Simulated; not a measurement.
Ba2CoWO6:

```xyz
10
Lattice="0.0000 4.0540 4.0540 4.0540 0.0000 4.0540 4.0540 4.0540 0.0000" Properties=species:S:1:pos:R:3 pbc="T T T"
W     4.0540    4.0540    4.0540
Ba    6.0810    6.0810    6.0810
Ba    2.0270    2.0270    2.0270
Co    0.0000    0.0000    0.0000
O     4.0540    4.0540    5.9796
O     4.0540    4.0540    2.1283
O     4.0540    5.9796    4.0540
O     5.9796    4.0540    4.0540
O     4.0540    2.1283    4.0540
O     2.1283    4.0540    4.0540
```

```yaml
Program: an electronic-structure code
Task: relaxation of cell and atoms
Functional: PBEsol
Potentials_or_basis: built-in PAW
Cutoff: "420 eV (not typed: the program's choice for these potentials)"
k_mesh: 6 × 6 × 6
Occupations: fermi-dirac, width 0.05 eV
Spin: collinear spin, ferromagnetic start
Starting_moments: "[0.0, 0.0, 0.0, 2.0, 0.0, 0.0, 0.0, 0.0, 0.0, 0.0] μB"
Hubbard_terms: Co d U = 4 eV, W d U = 4 eV
```

At the start: volume 13.33 Å³/atom.

Task: Where does the relaxation end?

Result: It ends after 16 steps and the volume is 13.16 Å³/atom (-1.3 %); space group Fm-3m (No. 225, to 0.05 Å); moment 3.00 μB per cell.

Step by step:
```
step  energy change (eV)  largest force (eV/Å)  volume (Å³)
   1              0.0000                0.2508       133.25
   2             -0.0341                0.1319       130.86
   3             -0.0361                0.0180       130.69
   4             -0.0360                0.0000       130.73
   5             -0.0273                0.0001       130.73
   6             -0.0277                0.0002       130.62
   7             -0.0274                0.0001       130.62
   8             -0.9318                0.1490       130.62
   9             -0.9292                0.1705       131.46
  10             -0.9341                0.0373       131.48
  11             -0.9342                0.0070       131.52
  12             -0.9341                0.0025       131.56
  13             -0.9378                0.0026       131.56
  14             -0.9378                0.0015       131.58
  15             -0.9379                0.0015       131.58
  16             -0.9379                0.0015       131.58
```

Final structure:
```cif
data_structure
_symmetry_space_group_name_H-M 'P 1'
_symmetry_Int_Tables_number 1
_cell_length_a 5.7160
_cell_length_b 5.7160
_cell_length_c 5.7160
_cell_angle_alpha 59.843
_cell_angle_beta 59.843
_cell_angle_gamma 59.843
_cell_volume 131.58
loop_
_atom_site_label
_atom_site_type_symbol
_atom_site_fract_x
_atom_site_fract_y
_atom_site_fract_z
_atom_site_occupancy
W1 W 0.50000 0.50000 0.50000 1
Ba1 Ba 0.74927 0.74927 0.74927 1
Ba2 Ba 0.25073 0.25073 0.25073 1
Co1 Co 0.00000 0.00000 0.00000 1
O1 O 0.73852 0.73852 0.26152 1
O2 O 0.26148 0.26148 0.73848 1
O3 O 0.73852 0.26152 0.73852 1
O4 O 0.26152 0.73852 0.73852 1
O5 O 0.26148 0.73848 0.26148 1
O6 O 0.73848 0.26148 0.26148 1
```

Caveat: the magnetic or orbital state may not be the lowest; the plane-wave basis is chosen anew once the cell has moved, so the energies of steps on either side of that aren't comparable; the pressure holds a Pulay correction of +0.6 GPa for the finite cutoff; a cell with one magnetic atom can't hold antiferromagnetic order, which such compounds often take; the PAW data sets come from PBE, with cores solved anew for the run's functional, which leaves a small shift of forces and pressure.

Time and hardware: the PBEsol+U cell relaxation behind this (10 atoms in its input) took 6.8 min of wall time on 4 threads of Arm Neoverse V2, with a peak memory of 2.8 GiB. Command: `dft run input.yaml --threads 4 --pin off --max-ram 11264MiB --backend cpu --events-out ev --progress --plain --runs-dir out`. The host was shared, so the time is rough. The program was a development build.
